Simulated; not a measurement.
A sound run on EuSn3 (Pm-3m), volume scaled by 0.95 (DFT, LDA, PAW with the program's default frozen-core files, scalar-relativistic):

```yaml
crystal:
  lattice:
    - [4.6836460135, 0.0, 0.0]
    - [0.0, 4.6836460135, 0.0]
    - [0.0, 0.0, 4.6836460135]
  atoms:
    - { symbol: Eu, position: [0.0, 0.0, 0.0], spin: 7.0 }
    - { symbol: Sn, position: [0.0, 0.5, 0.5] }
    - { symbol: Sn, position: [0.5, 0.5, 0.0] }
    - { symbol: Sn, position: [0.5, 0.0, 0.5] }
magnetization:
  spin_polarized: true
kpoints:
  mp_grid: { grid: [6, 6, 6] }
scf:
  occupations: { method: fermi_dirac, width: 0.05 }
hamiltonian:
  xc: lda
  pseudopotentials: { kind: paw }
output:
  forces: true
  stress: true
  eigenvalues: true
  populations: true
```

It converged in 12 iterations. Site moments (μB): Eu1 6.69, Sn2 0.00, Sn3 0.00, Sn4 0.00. Cell moment 6.81 μB. Pressure -1.93 GPa.

The input is then changed, output keys apart:

```diff
-  occupations: { method: fermi_dirac, width: 0.05 }
+  occupations: { method: cold, width: 0.005 }
-  xc: lda
+  xc: rpbe
+  hubbard: { sites: [{ species: Eu, l: f, u_eff: 3.0 }], double_counting: fll }
```

What does the program do with it?

The run converged. Free energy -26877.0226 eV against -26206.6025 eV (not comparable, since the functional, the files or the filling changed), cell moment 6.89 μB, pressure 5.90 GPa.
```
Eu: projections on atomic orbitals take those of the free atom [Kr 4d10] 4f7 5s2 5p6 5d0 6s2, of charge +0.00 (hamiltonian.pseudopotentials.projection_atoms); the dataset's partial waves leave at most 1.0e-3 of an orbital's norm unspanned inside its sphere
Sn: projections on atomic orbitals take those of the free atom [Kr] 4d10 5s2 5p2, of charge +0.00 (hamiltonian.pseudopotentials.projection_atoms); the dataset's partial waves leave at most 5.0e-6 of an orbital's norm unspanned inside its sphere
Engine: dft
Pseudopotentials: kind: paw
Pseudopotential: Eu, paw, valence charge 17, recommended cutoff 420 eV (normal), Eu.paw
Pseudopotential: Sn, paw, valence charge 14, recommended cutoff 420 eV (normal), Sn.paw
Functional definition: RPBE
  parameter kappa = 0.804
  parameter beta = 0.06672455060314922
  exchange = rpbe_x(kappa = kappa, mu = beta*pi^2/3)
  correlation = pbe_c(beta = beta)
Crystal: 4 atoms, lattice volume = 102.743 Å³
Basis set: ecut = 420 eV, 2007 PW (Γ), exchange–correlation on 64×64×64 points (8 copies of the dense FFT grid, shifted against one another)
Bands: 42, of which v1, the nominal top of the filled ones, is band 30 counted from 1 (29 counted from 0)
Symmetry: 48 space group operations
[...]
       -0.000000       0.000000       5.896328
  P = ⅓ Tr σ = 5.8963 GPa (58.963 kbar)
--- Band table (eV; the first three rows and the last of 40) ---
  k-point 0 ↑: bands = ["-27.9895", "-8.7795", "-8.7795", "-8.7795", "-8.7763", "-8.6573", "-8.6573", "-8.6158", "-8.6158", "-8.6158", "-8.6078", "-8.6078", "-8.5080", "-8.5080", "-8.5080", "-8.4983", "-6.8532", "-6.8532", "-6.8532", "2.1519", "7.7504", "7.7504", "9.9615", "9.9615", "9.9615", "11.5728", "11.5728", "11.5728", "11.6624", "11.8318", "11.8318", "11.8318", "14.7134", "15.0590", "15.059 …
  k-point 1 ↑: bands = ["-27.9892", "-8.7771", "-8.7691", "-8.7640", "-8.7640", "-8.6577", "-8.6476", "-8.6224", "-8.6224", "-8.6182", "-8.6172", "-8.6075", "-8.5266", "-8.5266", "-8.5080", "-8.5068", "-6.8649", "-6.8405", "-6.8405", "2.3684", "6.8679", "7.8725", "10.0371", "10.0371", "10.6450", "11.5505", "11.5711", "11.5711", "11.6591", "11.8062", "11.8062", "11.8661", "13.4945", "13.9383", "13. …
  k-point 2 ↑: bands = ["-27.9886", "-8.7722", "-8.7522", "-8.7226", "-8.7226", "-8.6589", "-8.6381", "-8.6356", "-8.6356", "-8.6235", "-8.6231", "-8.6067", "-8.5740", "-8.5740", "-8.5289", "-8.5080", "-6.8880", "-6.8154", "-6.8154", "2.9839", "5.4581", "8.1757", "10.1997", "10.1997", "11.3997", "11.4482", "11.5386", "11.5386", "11.6527", "11.7450", "11.7450", "12.2338", "12.2695", "13.3337", "13. …
  k-point 19 ↓: bands = ["-24.8593", "-8.7258", "-8.7258", "-8.7258", "-8.6930", "-8.6930", "-8.6930", "-8.6917", "-8.6236", "-8.6236", "-8.6236", "-8.5952", "-8.5952", "-8.5157", "-8.5157", "-8.5157", "-4.6386", "-4.6386", "-4.6386", "5.7494", "5.7494", "5.7494", "7.8565", "9.8705", "9.8705", "9.8705", "15.0567", "17.5917", "17.5917", "18.2289", "18.2289", "18.2289", "18.4050", "18.4050", "18.405 …
Occupation matrices written to <dir>
--- Löwdin populations: 4 sites ---
  site symbol       q [e]    m [muB]
     0     Eu     17.4240     6.9948
     1     Sn     13.8264    -0.0367
     2     Sn     13.8264    -0.0367
     3     Sn     13.8264    -0.0367
  spilling = 0.001638 (of n_electrons = 59.000000)
```

Timing: of two timed runs behind this (inputs of 4 atoms), the shorter took 6.9 s of wall time and the longer 13 s, on 2 threads of Arm Neoverse V2. Launch command: `dft run input.yaml --threads 2 --pin off --max-ram 6144MiB --backend cpu --events-out ev --progress --plain --runs-dir out`. The hosts were shared, and the program was a development build.
